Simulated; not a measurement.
BaPtSi3

The computed numbers are results of PBE with spin–orbit coupling (two-component spinors) in a plane-wave PAW code at 420 eV, 10×10×10 k-mesh, Gaussian smearing of 0.05 eV; PAW files: the program's generated set soft_2.

```
Ba Pt Si
1.0
    -2.21837    2.21837    5.03691
     2.21837   -2.21837    5.03691
     2.21837    2.21837   -5.03691
Ba Pt Si
1 1 3
Direct
  0.60089 0.60089 0.00000
  0.24921 0.24921 0.00000
  0.99454 0.99454 0.00000
  0.35708 0.85708 0.50000
  0.85708 0.35708 0.50000
```

The chain of runs began from a structure of the Materials Project database, expanded in volume; all values here are this work's own. Such entries can be computed or ordered models and not known phases.

The run above is the reference. The same cell was run again with other input settings; several of them aren't fit for production, so the rows show the settings' effect and aren't properties of the material.

```tsv
keys changed	outcome	ΔE (meV/atom)	P (GPa)	gap on the mesh (eV)	cell moment (μB)	largest force component (eV/Å)	SCF iterations	rough core-seconds	new warnings
none (reference)	converged	0.0	0.0	metal	0.00 (no moment typed)	0.006	–	–	–
scf.occupations.width: 0.05 → null; scf.occupations.method: "gaussian" → "tetrahedron"	converged	0.1	0.0	metal	0.00 (no moment typed)	0.030	10	160	band table not solved further; tetrahedron derivatives may miss energy slope
basis.ecutwfc: 420 → "25.7 Ry"	converged	3.8	0.1	metal	0.00 (no moment typed)	0.009	10	120	cutoff below recommended
kpoints.mp_grid.grid: [10, 10, 10] → [15, 15, 15]; hamiltonian.dispersion: "d3bjatm"	converged	–	-3.0	metal	0.00 (no moment typed)	0.033	9	400	–
kpoints.mp_grid.shift: [0.5, 0.5, 0.5]	converged	0.3	0.1	metal	0.00 (no moment typed)	0.009	10	150	–
scf.occupations.width: 0.05 → null; scf.occupations.method: "gaussian" → "tetrahedron"; scf.eigensolver.kind: "davidson"	converged	0.1	0.0	metal	0.00 (no moment typed)	0.030	10	200	band table not solved further; tetrahedron derivatives may miss energy slope
basis.xc_grid: 3	converged	0.0	0.0	metal	0.00 (no moment typed)	0.006	10	210	–
scf.eigensolver.kind: "davidson"; basis.precision: "f64"; scf.mixing.preconditioner: "local_kerker"; scf.convergence.dr2_threshold: 1e-06	converged	0.0	0.0	metal	0.00 (no moment typed)	0.006	8	270	force scf threshold loose; stress scf threshold loose
```

ΔE is the energy with the smearing extrapolated to zero. It is left out where the change alters the Hamiltonian or the spin treatment. The varied runs start from atomic densities (corrected by the program's trained start where that serves), with the default search for lower states unless a row changes it.

Problem. What happens with these changes: hamiltonian.xc: "pbe" → "lda"; scf.lower_state_search: "standard"?

Solution. outcome converged, P (GPa) -5.4, gap on the mesh (eV) metal, cell moment (μB) 0.00 (no moment typed), largest force component (eV/Å) 0.170, SCF iterations 10, rough core-seconds 210.

Problem. What happens with these changes: hamiltonian.dispersion: "d3bjatm"; scf.mixing.preconditioner: "ldos"; hamiltonian.xc: "pbe" → "rpbe"?

Solution. outcome converged, P (GPa) -22.8, gap on the mesh (eV) metal, cell moment (μB) 0.00 (no moment typed), largest force component (eV/Å) 0.105, SCF iterations 9, rough core-seconds 150.

The pair part of a dispersion correction pulls inward (a three-body part mostly pushes out), and in metals and ionic crystals with large ions it often overbinds.

Hardware for the timed runs behind this: 4 threads of Arm Neoverse V2. The hosts were shared with other jobs. The program was a development build.
